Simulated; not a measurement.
Crystal: NbPd3.

```
Pd Nb
1.0
    -1.93500    1.93500    3.98000
     1.93500   -1.93500    3.98000
     1.93500    1.93500   -3.98000
Pd Nb
3 1
Direct
  0.50000 0.50000 0.00000
  0.25000 0.75000 0.50000
  0.75000 0.25000 0.50000
  0.00000 0.00000 0.00000
```

```yaml
Program: an electronic-structure code
Task: single point
Functional: PBEsol
Potentials_or_basis: all-electron LAPW, scalar-relativistic
Cutoff: 270 eV (chosen from the basis error)
Basis_error_allowed: 0.001 eV/atom
k_mesh: 10 × 10 × 10
Occupations: fermi-dirac, width 0.05 eV
Spin: no spin polarisation
```

On this cell: pressure 1.0 GPa; largest force under 0.003 eV/Å; band gap on the k mesh none (metal or under the smearing width).

The same run follows on a disturbed copy (atoms moved at random, drawn with an rms of 0.05 Å):

```
CELL_PARAMETERS angstrom
-1.93500 1.93500 3.98000
1.93500 -1.93500 3.98000
1.93500 1.93500 -3.98000
ATOMIC_POSITIONS crystal
Pd 0.51623 0.50610 0.01283
Pd 0.25004 0.74811 0.50167
Pd 0.74844 0.25600 0.50711
Nb 0.00589 0.01932 0.03037
```

**Question.** What does the disturbed cell give?

**Answer.** The energy (extrapolated to zero smearing) moves by +10.9 meV/atom; pressure 1.5 GPa; largest force 0.606 eV/Å; band gap on the k mesh none (metal or under the smearing width).

Forces in eV/Å, atoms in the order of the input:
```
Pd   0.237 -0.233 -0.507
Pd   0.406  0.127  0.236
Pd  -0.109  0.225  0.160
Nb  -0.533 -0.119  0.111
```

Stress tensor (GPa, compression positive):
```
 1.54 -0.12 -0.18
-0.12  1.69  0.15
-0.18  0.15  1.38
```

Timing: of two timed runs behind this (PBEsol single point; inputs of 4 atoms), the shorter needed 86 s of wall time and the longer 16 min, on 2 threads of Arm Neoverse V1. Launch command: `dft run input.yaml --threads 2 --pin off --max-ram 8192MiB --backend cpu --events-out ev --progress --plain --runs-dir out`. The hosts were shared, and the program was a development build.
